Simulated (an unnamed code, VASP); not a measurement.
Given: the input of a run of VASP 6.6.1 on NiH.

Contents of INCAR:

```
ALGO     = Normal         # electronic algorithm
EDIFF    = 1E-7           # SCF threshold, eV
ENCUT    = 520            # plane-wave cutoff, eV
GGA      = PE             # functional
ISIF     = 2              # what is computed and relaxed
ISMEAR   = -1             # smearing method
ISPIN    = 2              # spin polarisation
LASPH    = True           # aspherical terms in the spheres
LCHARG   = False          # write CHGCAR
LMAXMIX  = 4              # l up to which the mixer works
LORBIT   = 11             # projections on sites
LREAL    = False          # projectors in reciprocal space
LWAVE    = False          # write WAVECAR
MAGMOM   = 1 0            # initial moments
NBANDS   = 16             # bands
NELM     = 100            # most SCF steps
PREC     = Accurate       # precision mode
SIGMA    = 0.05           # smearing width, eV
```

KPOINTS

```
k-points
0
Gamma
  12 12 12
```

POSCAR

```
NiH
1.0
    0.0000000000      1.8138212907      1.8138212907
    1.8138212907      0.0000000000      1.8138212907
    1.8138212907      1.8138212907      0.0000000000
Ni H
1 1
Direct
    0.0000000000      0.0000000000      0.0000000000
    0.5000000000      0.5000000000      0.5000000000
```

Potentials or basis: VASP PAW PBE potentials, release 64 (Ni, H).

Run with:

```bash
$ cat potpaw_PBE.64/Ni/POTCAR potpaw_PBE.64/H/POTCAR > POTCAR
$ mpirun -np 1 vasp_std > vasp.out
```

Task: Set up the same calculation for the unnamed code. Potentials there: unnamed-code PAW.

Result: As run (the cutoff follows the program's own potentials):

File input.yaml:

```yaml
crystal:
  lattice:
    - [0.0, 1.8138212907, 1.8138212907]
    - [1.8138212907, 0.0, 1.8138212907]
    - [1.8138212907, 1.8138212907, 0.0]
  atoms:
    - { symbol: Ni, position: [0.0, 0.0, 0.0], spin: 1.0 }
    - { symbol: H, position: [0.5, 0.5, 0.5] }
hamiltonian:
  xc: pbe
  pseudopotentials: { kind: paw }
magnetization:
  spin_polarized: true
kpoints:
  mp_grid: { grid: [12, 12, 12] }
scf:
  occupations: { method: fermi_dirac, width: 0.05 }
output:
  forces: true
  stress: true
  eigenvalues: true
```

Potentials or basis: unnamed-code PAW.

Command:

```sh
$ dft run input.yaml --threads 1 --pin off --max-ram 3584MiB --backend cpu --events-out ev --progress --plain --runs-dir out
```

Both were run:

|  | VASP | unnamed code | unnamed code less VASP |
| --- | --- | --- | --- |
| gap on the k mesh at the Fermi level (eV) | none | none | - |
| pressure (GPa) | 18.2 | 18.3 | +0.06 |
| net moment per atom (μB) | 0.00 | 0.00 | 0.000 |

A gap of «none» marks a metal or a gap that the smearing closes. With one functional, cell and mesh, what is left measures potentials, basis and numerics. The two sets of potentials don't hold the same shells in valence.

Caveats: the starting moments weren't kept (unnamed code).

Run times:

- unnamed code: 2.4 s of wall time on 1 thread of an Intel Xeon at 2.3 GHz, started by `dft run input.yaml --threads 1 --pin off --max-ram 3584MiB --backend cpu --events-out ev --progress --plain --runs-dir out`.

Each time is that of a single run on a host shared with other jobs, which can slow it. A time includes anything else that the run computed. The unnamed code was a development build.
